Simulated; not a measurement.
SiTe2: the effect of functional

Crystal: SiTe2.

```
Te Si
1.0
     3.72289    0.00000    0.00000
    -1.86144    3.22412    0.00000
     0.00000    0.00000    6.93457
Te Si
2 1
Direct
  0.66667 0.33333 0.22659
  0.33333 0.66667 0.77341
  0.00000 0.00000 0.00000
```

The cell comes from a database or a generator and needn't be the stable form of this composition.

The cell isn't the ideal one: volume scaled by 0.94.

Alike in all runs:

| Quantity | Value |
| --- | --- |
| Program | unnamed code |
| Task | single point |
| Potentials or basis | all-electron LAPW, scalar-relativistic |
| Basis error allowed | 0.002 eV/atom |
| k mesh | 8 × 8 × 4 |
| Occupations | fermi-dirac, width 0.05 eV |
| Spin | no spin polarisation |

One run gave: pressure 2.1 GPa; largest force 0.62 eV/Å. Which functional did it use?
A. r2SCAN
B. PBEsol
C. LDA

B.

| functional | cutoff | pressure (GPa) | largest force (eV/Å) |
| --- | --- | --- | --- |
| LDA | 196 eV (chosen from the basis error) | 0.9 | 0.52 |
| PBEsol | 195 eV (chosen from the basis error) | 2.1 | 0.62 |
| r2SCAN | 195 eV (chosen from the basis error) | 4.0 | 0.61 |

Caveats: this functional lacks dispersion, which binds the layers, so the pressure and a relaxed spacing across them are unreliable (some runs).

Wall times with 3 atoms in the input: PBEsol single point, 6.4 s; r2SCAN single point, 6.5 s; LDA single point, 7.5 s. They ran on 2 threads of AMD EPYC 7R43 (Zen 3). The times give a sense of scale, and aren't a controlled comparison. The hosts were shared, and the program was a development build.
